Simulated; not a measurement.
Runs of the program on BN. It takes space group R3m (No. 160, trigonal). The conventional cell has a = 2.502 Å, b = 2.502 Å, c = 10.119 Å, α = 90.00°, β = 90.00°, γ = 120.00°. Around N (site symmetry 3m) lie 3 B at 1.44 Å. B (site symmetry 3m) has 3 N at 1.44 Å as nearest neighbours. The cell is a database's computed one.

```csv
task,level,cell,points for each segment of the path,gap on the mesh (eV),pressure (GPa),relaxed volume (Å³/atom)
relaxation of cell and atoms,revPBE,relaxed,-,4.34,0.0,14.07
band structure,RPBE,as given,14,4.40,(b),-
band structure,BLYP,as given,14,4.35,5.7,-
relaxation of cell and atoms,RPBE,relaxed,-,4.26,0.0,(a)
band structure,revPBE,as given,14,(c),6.5,-
```

Alike in all rows: potentials or basis built-in PAW; no spin polarisation; k mesh 12 × 12 × 12; cutoff (eV) 420; smearing fermi-dirac 0.05 eV.

**Question.** Fill in the values left out.

**Answer.** (a) 13.32; (b) 7.4; (c) 4.37.

Caveats: the PAW data sets come from PBE, with cores solved anew for the run's functional, which leaves a small shift of forces and pressure; the volume moved by over 15 % (some runs); the plane-wave basis is chosen anew once the cell has moved, so the energies of steps on either side of that aren't comparable (some runs).

A k mesh can miss the band edges.

Runs at the PBE level aren't shown here.

Wall time of the runs with 2 atoms in the input: BLYP band structure, 2.4 s; revPBE band structure, 3 s; RPBE band structure, 3.2 s; revPBE cell relaxation, 83 s; RPBE cell relaxation, 93 s. They ran on 2 threads of Arm Neoverse V2. This isn't a like-for-like benchmark. The hosts were shared with other jobs. The program was a development build.
